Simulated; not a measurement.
Here is a calculation.

The input input.yaml:

```yaml
crystal:
  lattice:
    - [5.483, 0.0, 0.0]
    - [-2.7415, 4.748417289, 0.0]
    - [0.0, 0.0, 3.141]
  atoms:
    - { symbol: La, position: [0.003419, -0.008683, 0.03206] }
    - { symbol: Rh, position: [0.003104, 0.504399, 0.503955] }
    - { symbol: Rh, position: [0.502902, 0.504936, 0.503173] }
    - { symbol: Rh, position: [0.492082, -0.003551, 0.495942] }
    - { symbol: B, position: [0.667619, 0.336905, 0.007623] }
    - { symbol: B, position: [0.327735, 0.665107, -0.000905] }
hamiltonian:
  xc: pbesol
  pseudopotentials: { kind: paw }
kpoints:
  mp_grid: { grid: [6, 6, 9] }
scf:
  occupations: { method: fermi_dirac, width: 0.05 }
output:
  forces: true
  stress: true
  eigenvalues: true
  write_density: true
  write_potential: true
  elf: true
  volumetric_format: npy
```

Potentials or basis: built-in PAW.

Run with:

```console
$ dft run input.yaml --threads 2 --pin off --max-ram 5632MiB --backend cpu --events-out ev --progress --plain --runs-dir out
```

(1) What does it give for the band gap on the k mesh?

(2) Predict the pressure.

## Answers

(1) none (metal or under the smearing width).

(2) -3.8 GPa.

Caveat: the PAW data sets come from PBE, with cores solved anew for the run's functional, which leaves a small shift of forces and pressure.
